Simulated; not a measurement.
TiAl3:

```
Ti Al
1.0
    -1.91111    1.91111    4.28067
     1.91111   -1.91111    4.28067
     1.91111    1.91111   -4.28067
Ti Al
1 3
Direct
  0.00000 0.00000 0.00000
  0.25000 0.75000 0.50000
  0.75000 0.25000 0.50000
  0.50000 0.50000 0.00000
```

The cell comes from a database or a generator and needn't be the stable form of this composition.

```yaml
Program: an electronic-structure code
Task: relaxation of cell and atoms
Functional: RPBE
Dispersion: D3(BJ)
Potentials_or_basis: built-in PAW
Cutoff: "420 eV (not typed: the program's choice for these potentials)"
k_mesh: 10 × 10 × 10
Occupations: fermi-dirac, width 0.05 eV
Spin: no spin polarisation
```

At the start: volume 15.63 Å³/atom.

Q: Where does the relaxation end?

A: It ends after 8 steps and the volume is 13.04 Å³/atom (-16.6 %); space group I4/mmm (No. 139, to 0.05 Å).

The path:
```
step  energy change (eV)  largest force (eV/Å)  volume (Å³)
   1              0.0000                0.0000        62.54
   2             -0.7635                0.0000        54.88
   3             -0.8296                0.0000        51.40
   4             -0.8354                0.0000        52.21
   5             -0.8354                0.0000        52.16
   6             -0.8328                0.0000        52.16
   7             -0.8329                0.0000        52.15
   8             -0.8329                0.0000        52.15
```

Final structure:
```xyz
4
Lattice="-1.8019 1.8019 4.0151 1.8019 -1.8019 4.0151 1.8019 1.8019 -4.0151" Properties=species:S:1:pos:R:3 pbc="T T T"
Ti    0.0000    0.0000    0.0000
Al    1.8019    0.0000    2.0076
Al    0.0000    1.8019    2.0076
Al    0.0000    0.0000    4.0151
```

Caveat: the volume moved by over 15 %; the plane-wave basis is chosen anew once the cell has moved, so the energies of steps on either side of that aren't comparable; pairwise dispersion overbinds metals, which lowers pressure and volume; the PAW data sets come from PBE, with cores solved anew for the run's functional, which leaves a small shift of forces and pressure.

Cost: a run of the RPBE+D3(BJ) cell relaxation behind this (4 atoms in its input) took 33 s on one thread of Intel Xeon at 2.3 GHz, with a peak memory of 0.47 GiB. Command: `dft run input.yaml --threads 1 --pin off --max-ram 3584MiB --backend cpu --events-out ev --progress --plain --runs-dir out`. The host was shared, and the program was a development build.
